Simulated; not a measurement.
**EuNiGe₃**

Method: PBE, scalar-relativistic; collinear spin; PAW, 420 eV, Γ-centred 10×10×10 mesh, 0.05 eV Gaussian smearing; PAW files: the program's generated set soft_2.

```yaml
crystal:
  lattice:
    - [-2.18171, 2.18171, 4.94169]
    - [2.18171, -2.18171, 4.94169]
    - [2.18171, 2.18171, -4.94169]
  atoms:
    - { symbol: Eu, position: [0.00258, 0.00258, 0.00000] }
    - { symbol: Ge, position: [0.24748, 0.74748, 0.50000] }
    - { symbol: Ge, position: [0.74748, 0.24748, 0.50000] }
    - { symbol: Ge, position: [0.58212, 0.58212, 0.00000] }
    - { symbol: Ni, position: [0.34583, 0.34583, 0.00000] }
```

The chain of runs began from a structure of the Materials Project database, expanded in volume; all values here are this work's own. Such entries can be computed or ordered models and not known phases.

Magnetic state: ferromagnetic, site spin moments Eu 6.69 μB.

Cell and atoms are those of this level's equilibrium.

Path: Γ–X–P–N–Γ–M–S | S0–Γ | X–R | G–M, with Γ = (0.000, 0.000, 0.000), X = (0.000, 0.000, 0.500), P = (0.250, 0.250, 0.250), N = (0.000, 0.500, 0.000), M = (0.500, 0.500, -0.500), S = (0.299, 0.701, -0.299), S0 = (-0.299, 0.299, 0.299), R = (-0.097, 0.097, 0.500), G = (0.500, 0.500, -0.097) in reciprocal vectors of the calculation's cell.

Problem. Is it a metal or an insulator, and if it has a gap, where are the band edges on this path?

Solution. A metal: bands cross the Fermi level.

Levels between -6 and 6 eV from the Fermi level at the path's named points:
```tsv
point	spin	below E_F (eV)	above E_F (eV)
Γ	up	-4.08 -4.08 -3.88 -2.48 -2.12 -2.11 -1.52 -1.52 -0.67 -0.67 -0.35 -0.35 -0.35 -0.30 -0.28	0.12 0.58 0.58 1.13 2.96 3.80 4.42 4.42 4.76 5.09 5.09
Γ	down	-4.05 -4.05 -3.80 -2.38 -2.13 -2.10 -1.50 -1.50	0.17 0.17 0.29 1.35 3.66 3.93 3.93 3.98 4.29 4.33 4.46 4.46 4.53 4.97 4.97 5.60 5.95 5.95
X	up	-5.49 -4.36 -3.14 -2.58 -2.43 -2.28 -2.21 -1.72 -1.66 -0.39 -0.38 -0.37 -0.36 -0.34 -0.34 -0.30	1.84 2.27 3.63 3.84 4.05 4.24 5.24 5.53 5.77
X	down	-5.45 -4.29 -2.97 -2.47 -2.44 -2.22 -2.22 -1.73 -1.64	1.89 2.26 3.72 3.92 4.18 4.20 4.20 4.30 4.49 4.50 4.69 4.78 5.14 5.98
P	up	-5.74 -3.99 -2.96 -2.96 -2.43 -2.13 -1.88 -1.88 -1.69 -0.39 -0.39 -0.39 -0.35 -0.35 -0.34 -0.29	0.97 2.83 2.83 3.88 4.05 5.01 5.76
P	down	-5.69 -3.95 -2.82 -2.82 -2.44 -2.15 -1.86 -1.86 -1.64	1.06 2.84 2.84 4.19 4.19 4.20 4.27 4.32 4.53 4.53 4.74 4.78 5.89 5.97
N	up	-4.30 -3.13 -3.05 -2.89 -2.40 -2.16 -1.81 -1.03 -0.83 -0.62 -0.37 -0.35 -0.33 -0.32 -0.28	0.06 0.27 1.09 1.27 1.48 3.33 4.19 4.61 5.75
N	down	-4.17 -3.10 -3.03 -2.89 -2.42 -2.14 -1.74 -0.83 -0.41 -0.11	1.07 1.36 1.82 3.81 4.07 4.10 4.23 4.30 4.38 4.44 4.50 5.11 5.33
M	up	-3.78 -3.78 -3.24 -2.15 -2.15 -2.10 -1.83 -0.53 -0.40 -0.40 -0.38 -0.35 -0.34 -0.25 -0.25	1.18 1.34 1.34 1.71 2.56 2.87 2.89 2.89 3.02 4.76 4.76 4.76
M	down	-3.75 -3.75 -3.21 -2.12 -2.10 -2.10 -1.78 -0.33	1.25 1.60 1.60 1.92 2.43 3.00 3.00 3.08 3.74 3.83 3.83 3.99 4.29 4.44 4.44 4.79 5.40 5.47 5.47
S and S0	up	-3.89 -3.12 -2.94 -2.86 -2.46 -2.00 -1.94 -1.29 -0.78 -0.50 -0.37 -0.35 -0.33 -0.30 -0.30 -0.06	0.46 0.96 2.09 2.28 2.94 3.22 3.77 5.25 5.88
S and S0	down	-3.81 -3.08 -2.93 -2.86 -2.48 -1.94 -1.83 -1.17 -0.50	0.32 1.05 2.19 2.49 3.18 3.37 3.75 4.24 4.29 4.42 4.45 4.47 4.50 4.89 5.88
R and G	up	-4.96 -4.54 -3.21 -2.72 -2.41 -2.16 -2.01 -1.74 -1.43 -0.39 -0.38 -0.36 -0.35 -0.35 -0.32 -0.29	1.69 2.14 3.34 3.42 3.96 4.43 4.79 5.22
R and G	down	-4.93 -4.44 -3.11 -2.68 -2.38 -2.17 -1.94 -1.75 -1.38	1.79 2.18 3.32 3.58 4.17 4.17 4.18 4.29 4.34 4.45 4.55 4.78 5.20 5.62 5.65
```

Without a U the 4f levels of Eu lie too near the Fermi level, so their share of the states there, and what hangs on it, is overstated. For elements this heavy, spin–orbit coupling would shift levels and gaps; it isn't included here. The run wasn't fully tested for a lower electronic state. Site moments are of spin, integrated over atomic spheres.

Time and hardware: the run behind this (5 atoms in its input, 2 SCF iterations) took 3 min of wall time on 4 threads of Arm Neoverse V2, with a peak memory of 2 GiB. Launch command: `dft run input.yaml --threads 4 --pin off --max-ram 7168MiB --backend cpu --events-out ev --progress --plain --runs-dir out`. The host was shared, and the program was a development build.
